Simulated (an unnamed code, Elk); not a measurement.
## Core levels of ZrRh

```
CELL_PARAMETERS angstrom
3.29500 0.00000 0.00000
0.00000 3.29500 0.00000
0.00000 0.00000 3.29500
ATOMIC_POSITIONS crystal
Zr 0.50000 0.50000 0.50000
Rh 0.00000 0.00000 0.00000
```

Atoms are numbered in the order listed.

The cell is COD entry 1523579, as deposited and not checked against the literature; nothing was relaxed.

Spin polarisation is left out, and whether a magnetic state lies lower isn't shown here.

All numbers below come from DFT, PBE, all-electron APW+lo, Dirac cores, scalar-relativistic bands (Elk 11.2.3 with local patches).

Numerical set-up: a Γ-centred 9×9×9 k mesh, Fermi–Dirac smearing of 0.0272 eV, R·Kmax = 8 on the mean sphere radius, lmax = 10, no spin polarisation; the unnamed code's LAPW agrees with Elk's plain run of this crystal in finding no gap (where the two part, Elk's levels and gaps are left out).

Levels are Kohn–Sham eigenvalues in eV below the Fermi level. Cores are solved by the Dirac equation on point nuclei, without Breit or QED terms; the bands are scalar-relativistic. These are initial-state values: measured binding energies are usually larger (except deep s levels of the heaviest atoms), while splittings and shifts carry over better.

Zr1 (sphere radius 2.48 bohr, 37.64 e inside): 1s 17812.1, 2s 2463.1, 2p1/2 2254.2, 2p3/2 2168.4, 3s 399.28, 3p1/2 321.53, 3p3/2 307.86, 3d3/2 170.83, 3d5/2 168.34
Rh2 (sphere radius 2.48 bohr, 43.82 e inside): 1s 23023.1, 2s 3334.0, 2p1/2 3086.6, 2p3/2 2942.0, 3s 592.80, 3p1/2 495.96, 3p3/2 471.07, 3d3/2 299.68, 3d5/2 294.77

Task: What are the spin–orbit splittings of the core shells of Zr1?

Result: 2p 85.8 eV, 3p 13.7 eV, 3d 2.5 eV.

Shifts from these values (positive: deeper below the Fermi level) under changes of the run:

| change | Zr1 1s (eV) | Zr1 3d5/2 (eV) | Rh2 1s (eV) | Rh2 3d5/2 (eV) |
| --- | --- | --- | --- | --- |
| volume scaled by 0.97 | -0.10 | -0.10 | +0.05 | +0.06 |
| functional revPBE | +0.95 | +0.01 | +1.03 | -0.02 |
| functional AM05 | ? | +0.02 | ? | +0.09 |
| volume scaled by 1.03 | +0.10 | +0.09 | -0.05 | -0.06 |
| volume scaled by 0.9405 | -0.22 | -0.20 | +0.10 | +0.12 |
| volume scaled by 1.06 | +0.20 | +0.18 | -0.10 | -0.12 |

Task: What belongs in the row "functional AM05", column "Zr1 1s (eV)"?

Result: -24.21.

Task: Fill in "Rh2 1s (eV)" for the row "functional AM05".

Result: -27.86.

Wall time of the runs with 2 atoms in the input: unnamed code, 31 s. They ran on one thread of Arm Neoverse N1 or Arm Neoverse V2 (where recorded). Each time covers all that its run computed. Some hosts were shared with other jobs. The unnamed code was a development build.
